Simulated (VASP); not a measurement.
PdPt:

```
Pt Pd
1.0
     1.38340    0.79871    4.56037
    -1.38340    0.79871    4.56037
     0.00000   -1.59741    4.56037
Pt Pd
1 1
Cartesian
  0.0000 0.0000 6.8406
  0.0000 0.0000 0.0000
```

The cell comes from a database or a generator and needn't be the stable form of this composition.

* Program: VASP 6.6.1
* Task: relaxation of cell and atoms
* Functional: BLYP
* Potentials or basis: VASP PAW PBE potentials, release 64 (Pt, Pd)
* Cutoff: 600 eV
* k mesh: 11 × 11 × 11
* Occupations: fermi-dirac, width 0.05 eV
* Spin: no spin polarisation

At the start: pressure 18.3 GPa; volume 15.12 Å³/atom.

Question: How do energy, volume and symmetry change on relaxing?

Answer: Over 9 steps the energy falls by 70.6 meV/atom and the volume is 16.47 Å³/atom (+8.9 %); space group R-3m (No. 166, to 0.05 Å).

The path:
| step | energy change (eV) | largest force (eV/Å) | pressure (GPa) | volume (Å³) |
| --- | --- | --- | --- | --- |
| 1 | 0.0000 | 0.0000 | 18.27 | 30.23 |
| 2 | 0.1961 | 0.0000 | -16.54 | 38.42 |
| 3 | -0.1408 | 0.0000 | -0.70 | 33.08 |
| 4 | -0.1411 | 0.0000 | -0.13 | 32.96 |
| 5 | -0.1411 | 0.0000 | 0.16 | 32.91 |
| 6 | -0.1412 | 0.0000 | 0.18 | 32.91 |
| 7 | -0.1412 | 0.0000 | 0.18 | 32.90 |
| 8 | -0.1412 | 0.0000 | -0.18 | 32.98 |
| 9 | -0.1412 | 0.0000 | -0.02 | 32.94 |

Final structure:
```xyz
2
Lattice="1.4263 0.8235 4.6738 -1.4263 0.8235 4.6738 0.0000 -1.6470 4.6738" Properties=species:S:1:pos:R:3 pbc="T T T"
Pt    0.0000    0.0000    7.0106
Pd    0.0000    0.0000    0.0000
```

Caveat: the PAW data sets were made with another functional, which shifts forces and pressure a little.

Time and hardware: the BLYP cell relaxation behind this (2 atoms in its input) took 19 min of wall time on one MPI rank of AMD EPYC 7R43 (Zen 3). Command: `mpirun -np 1 vasp_std > vasp.out`. The host was shared with other jobs, which can slow a run.
